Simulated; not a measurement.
## CdAu: energy less free atoms and pressure against volume scale

All results are calculated. Periodic Kohn-Sham DFT of a crystal at fixed atoms, scaled to volume_scale times the given cell; pressure positive in compression, energy less spherical unpolarised free atoms, largest_vzz the field gradient of largest size among the nuclei.

The cell before it is scaled or strained (space group Pm-3m, No. 221):
```
cell vectors (Å)
   3.3610     0.0000     0.0000
   0.0000     3.3610     0.0000
   0.0000     0.0000     3.3610
atoms (fractions of the cell vectors)
Cd  0.00000  0.00000  0.00000
Au  0.50000  0.50000  0.50000
```

Settings of every row: method all-electron LAPW; functional PBE; relativity scalar; k mesh 10x10x10; filling fermi-dirac; smearing width 0.03 eV; basis error target 0.25 meV/atom; nucleus gaussian.

Atom start moment: 0 on all atoms.

Limits: no spin-orbit coupling on heavy atoms; the cell comes from a prototype or a list of computed structures and needn't be the stable phase.

| row | volume scale | V (Å³/atom) | energy less free atoms (eV/atom) | pressure (GPa) |
| --- | --- | --- | --- | --- |
| 1 | 0.9405 | 17.854 | -2.1186 | 9.91 |
| 2 | 0.97 | 18.414 | -2.1457 | 5.755 |
| 3 | 1 | 18.983 | ? | ? |
| 4 | 1.03 | 19.553 | -2.1627 | -0.591 |
| 5 | 1.06 | 20.122 | -2.1562 | -2.965 |

Question: what energy less free atoms and pressure should row 3 give?

Worked fit of energy less free atoms. Take u = (V_r/V)^(2/3) − 1 with V_r = 18.983 Å³ an atom, which is twice the finite (Eulerian) strain; such expansions in the strain, on which the Birch-Murnaghan equation of state is built, carry the rest volume and the bulk modulus. The shown rows have u = 0.04172, 0.0205, -0.01953, -0.0381. Least squares give energy less free atoms = −2.15986 + 0.4197 × u + 13.603 × u² eV/atom; a straight line predicts inner rows, each left out in turn, worse (root mean square 0.013 against 0.00042 eV/atom). The rows lie off it by 0.0001, -0.0002, 0.0002, -0.0001. Its lowest point lies at u = -0.0154, or V = 19.43 Å³ an atom, and the curvature there gives the bulk modulus at fixed shape and fractions, B = (4/9)(1 + u)² E″(u)/V = 96.6 GPa. The withheld row has u = 0, so the fit gives −2.15986 + 0.4197 × (0) + 13.603 × (0)² = -2.1599 eV/atom.

The calculation gave -2.1598 eV/atom. The fit lies 0.0001 eV/atom (0.23 % of the column's range) below it, one unit of the last digit.

Worked fit of pressure. Take u = (V_r/V)^(2/3) − 1 with V_r = 18.983 Å³ an atom, which is twice the finite (Eulerian) strain; such expansions in the strain, on which the Birch-Murnaghan equation of state is built, carry the rest volume and the bulk modulus. The shown rows have u = 0.04172, 0.0205, -0.01953, -0.0381. Least squares give pressure = 2.2754 + 158.983 × u + 570.29 × u² GPa; a straight line predicts inner rows, each left out in turn, worse (root mean square 0.53 against 0.051 GPa). The rows lie off it by 0.009, -0.019, 0.021, -0.011 (root mean square 0.016 GPa). The pressure vanishes at u = -0.0151, or V = 19.42 Å³ an atom, and there the bulk modulus at fixed shape and fractions is B = −V dP/dV = (2/3)(1 + u) dP/du = 93.1 GPa. The withheld row has u = 0, so the fit gives 2.2754 + 158.983 × (0) + 570.29 × (0)² = 2.275 GPa.

The calculation gave 2.282 GPa. The fit lies 0.007 GPa (0.054 % of the column's range) below it; its largest miss of a shown row is 0.021 GPa.

Time and hardware: 5 timed runs behind this (inputs of 2 atoms) needed 16 to 26 s of wall time each (median 17 s), on one thread of Intel Xeon Platinum 8488C (Sapphire Rapids). Launch command: `dft run input.yaml --threads 1 --pin off --max-ram 2048MiB --backend cpu --events-out ev --progress --plain --runs-dir out`. The hosts were shared, so the times are rough. The program was a development build.
